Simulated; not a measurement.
## One run on CoH (Fm-3m): spiral at q = 0

Computed with an electronic-structure code, DFT, PBE, all-electron LAPW, scalar-relativistic.

Command: `dft run input.yaml --threads 2 --pin off --max-ram 5120MiB --backend cpu --events-out ev --progress --plain --runs-dir out`

```yaml
crystal:
  lattice:
    - [0.0, 1.84296171, 1.84296171]
    - [1.84296171, 0.0, 1.84296171]
    - [1.84296171, 1.84296171, 0.0]
  atoms:
    - { symbol: Co, position: [0.0, 0.0, 0.0], spin: 1.2, spin_axis: [1.0, 0.0, 0.0] }
    - { symbol: H, position: [0.5, 0.5, 0.5] }
magnetization:
  noncollinear: true
  spin_spiral: { q: [0.0, 0.0, 0.0] }
kpoints:
  mp_grid: { grid: [16, 16, 16] }
scf:
  occupations: { method: fermi_dirac, width: 0.05 }
  lower_state_search: "off"
hamiltonian:
  xc: pbe
  pseudopotentials: { kind: all_electron, lapw: { basis_error: 0.001 } }
output:
  eigenvalues: false
```

Output:

```
settings of this run that can trade accuracy for cost: output.eigenvalues: false. Do not mix this run's numbers with those of runs without the same settings; the input reference describes each key
LAPW: plane waves up to 9.188 Å⁻¹, error target 1.0e-3 eV per atom; small_component_spin mean_spin; H in spheres of 0.621 Å, 1 of its electrons in bands, Dirac shells []; Co in spheres of 1.222 Å, 17 of its electrons in bands, Dirac shells [] (how accurate: hamiltonian.pseudopotentials.lapw.basis_error, Limitations)
Engine: dft
Pseudopotentials: kind: all_electron
Pseudopotential: Co, LAPW, valence charge 17, lapw/all_electron/scalar/gaussian/Co, Koelling and Harmon's equation, gaussian nucleus
Pseudopotential: H, LAPW, valence charge 1, lapw/all_electron/scalar/gaussian/H, Koelling and Harmon's equation, gaussian nucleus
Functional definition: PBE
  parameter kappa = 0.804
  parameter beta = 0.06672455060314922
  exchange = pbe_x(kappa = kappa, mu = beta*pi^2/3)
  correlation = pbe_c(beta = beta)
Crystal: 2 atoms, lattice volume = 12.519 Å³
Basis set: ecut = 321.6364766862137 eV, 169 PW (Γ), exchange–correlation at level 2
Bands: 26, of which v1, the nominal top of the filled ones, is band 18 counted from 1 (17 counted from 0)
Symmetry: 48 space group operations
k-points: 145 of 4096
Spin spiral: q = (0, 0, 0) of the reciprocal vectors; moments are told in the frame that turns with it, a site's in that at the site
Non-local potential: Co, projectors of the file, none
Non-local potential: H, projectors of the file, none
Initial density: superposition of atomic densities (chi_scale 0.1, normalization cell)
Starting moments: Σ|m| = 1.2 μB on 1 of 2 sites
Initial wavefunctions: plane waves of lowest kinetic energy (no species holds an atomic orbital)
Functional: x = pbe(κ = 0.804, μ = 0.2195149727645171), c = pbe(β = 0.06672455060314922)
iter 1 solved again at ethr=2.89e-4 eV; its pass at ethr=1.00e-1 eV (dr2=5.20e-2 eV) is discarded
SCF iter   1: F=—  HF=-37933.387790 eV  |F-HF|=—  |Δ(HF+E_count)|=         —  Δρ=2.23e-2  dr2=5.21e-2  dr2_m=2.64e-3  ethr=2.89e-4  |M|=1.13e0 ∫|m|=1.20e0 μB  β_m=1.00  ⟨swp⟩=2.9  Hψ=27931  notcnv=0
preconditioner: auto → none  [metal: Δε(μ)=0.013 eV  Ē_g=11.422 eV  σ=0.050 eV  W_gap=0.07  n_scr=0 (ndim 8)  ℏωp=33.2 eV  f_vac=0.000  D(μ)=1.40/eV (n_scr^D=14)]
SCF iter   2: F=—  HF=-37933.397720 eV  |F-HF|=—  |Δ(HF+E_count)|=   9.93e-3  Δρ=1.27e-2  dr2=1.66e-2  dr2_m=4.75e-4  ethr=2.89e-4  |M|=1.15e0 ∫|m|=1.26e0 μB  β_m=1.00  ⟨swp⟩=2.1  Hψ=10965  notcnv=0
SCF iter   3: F=—  HF=-37933.393712 eV  |F-HF|=—  |Δ(HF+E_count)|=   4.01e-3  Δρ=5.06e-3  dr2=2.73e-3  dr2_m=1.30e-4  ethr=9.20e-5  |M|=1.17e0 ∫|m|=1.29e0 μB  β_m=1.00  ⟨swp⟩=2.9  Hψ=11007  notcnv=0
iter 4 solved again at ethr=7.44e-8 eV; its pass at ethr=1.52e-5 eV (dr2=1.34e-5 eV) is discarded
SCF iter   4: F=—  HF=-37933.393471 eV  |F-HF|=—  |Δ(HF+E_count)|=         —  Δρ=7.49e-4  dr2=1.34e-5  dr2_m=1.61e-5  ethr=7.44e-8  |M|=1.17e0 ∫|m|=1.30e0 μB  β_m=1.00  ⟨swp⟩=2.6  Hψ=18123  notcnv=0
the basis was enlarged: its passes take 6.2 MiB over the memory plan, 2 of 2 planned eigensolver slots
SCF iter   5: F=—  HF=-37933.393600 eV  |F-HF|=—  |Δ(HF+E_count)|=   1.29e-4  Δρ=4.24e-4  dr2=3.01e-6  dr2_m=5.15e-6  ethr=7.44e-8  |M|=1.17e0 ∫|m|=1.31e0 μB  β_m=0.30  ⟨swp⟩=3.0  Hψ=10740  notcnv=0
Mixer restart at iter 5: flushing history
spin-set hold released at iteration 5 (site moments contracting): the magnetisation degrees of freedom join the quasi-Newton model from the next iteration; the mixer history was flushed
SCF iter   6: F=—  HF=-37933.393609 eV  |F-HF|=—  |Δ(HF+E_count)|=   9.84e-6  Δρ=3.50e-4  dr2=9.73e-7  dr2_m=3.51e-6  ethr=1.67e-8  |M|=1.17e0 ∫|m|=1.31e0 μB  β_m=0.58  ⟨swp⟩=2.0  Hψ=9983  notcnv=0
SCF iter   7: F=—  HF=-37933.393664 eV  |F-HF|=—  |Δ(HF+E_count)|=   5.45e-5  Δρ=3.05e-4  dr2=7.55e-6  dr2_m=6.65e-7  ethr=5.41e-9  |M|=1.18e0 ∫|m|=1.31e0 μB  β_m=0.46  ⟨swp⟩=3.0  Hψ=11537  notcnv=0
SCF iter   8: F=—  HF=-37933.393633 eV  |F-HF|=—  |Δ(HF+E_count)|=   3.15e-5  Δρ=4.87e-5  dr2=1.62e-7  dr2_m=3.48e-8  ethr=5.41e-9  |M|=1.18e0 ∫|m|=1.31e0 μB  β_m=0.70  ⟨swp⟩=3.0  Hψ=11531  notcnv=0
SCF iter   9: F=—  HF=-37933.393632 eV  |F-HF|=—  |Δ(HF+E_count)|=   9.04e-8  Δρ=8.69e-6  dr2=3.17e-9  dr2_m=2.12e-9  ethr=8.99e-10  |M|=1.18e0 ∫|m|=1.31e0 μB  β_m=0.85  ⟨swp⟩=3.0  Hψ=10272  notcnv=0
SCF iter  10: F=-37933.393632 eV  HF=-37933.393632 eV  |F-HF|=1.53e-10  |Δ(HF+E_count)|=   1.31e-8  Δρ=9.21e-7  dr2=4.13e-11  dr2_m=1.34e-11  ethr=1.76e-11  |M|=1.18e0 ∫|m|=1.31e0 μB  ⟨swp⟩=3.0  Hψ=10453  notcnv=0
SCF 1 converged in 10 iterations: F = -37933.393632 eV  dr2 = 4.13e-11
SCF converged after 10 iterations
Magnetization: |M| = 1.1765 μB,  M = (+1.1765, +0.0000, +0.0000) μB
Absolute magnetization: 1.3118 μB (∫|m|)
  site 0: m = (+1.2333, +0.0000, +0.0000) μB, |m| = 1.2333 μB  (R = 1.22 Å)
  site 1: m = (-0.0105, -0.0000, +0.0000) μB, |m| = 0.0105 μB  (R = 0.62 Å)
Free energy (F): -37933.393632 eV
Harris-Foulkes:  -37933.393632 eV  (|F-HF|=1.53e-10)
Internal energy: -37933.384045 eV  (E = F + TS)
E sigma→0 (E₀):  -37933.388839 eV
Entropy (-TS):   -0.009588 eV (-4.794 meV/atom)
Fermi energy:    18.147870 eV
--- Per-component energies (eV) ---
  E_band       = -247.202281
  E_kinetic    = 38497.120360
  E_xc         = -1635.673191
  E_electrostatic = -74794.831214  (all electrons and nuclei)
  E_smearing   = -0.009588  (= −TS)
  E_closure    = 0.000000  (closes the sum)
  E_atoms      = -37921.777509  (free atoms, spherical and without spin; not in F)
  Σ components = -37933.393632   (vs F -37933.393632, Δ=0.00e0)
  Basis errors (estimates in eV, not in F): energy 3.2e-4 per atom: plane waves 2.7e-4 (1.5e-4 summed), levels above the bands 7.6e-77, relativity 1.2e-8, radial functions 5.0e-5, core shells 2.4e-9; eigenvalues (radial functions only) 3.1e-6; not estimated: angular momenta, meshes, grids; target (lapw.basis_error) 1.0e-3; muffin-tin radii H 0.621 Å, Co 1.222 Å
settings of this run that can trade accuracy for cost: output.eigenvalues: false. Do not mix this run's numbers with those of runs without the same settings; the input reference describes each key
```

Site moments (μB): Co1 1.23, H2 -0.01. Cell moment 1.18 μB in the turning frame.

The runs typed with the search for lower states off end where their start leads. None of this fixes the real material's magnetic order: only patterns that fit the cell were computed, without spin fluctuations and on one mesh and smearing, with a functional that can overstate moments.

It took 58 s on 2 threads of Arm Neoverse V1, on a shared host, peak memory 0.56 GiB.
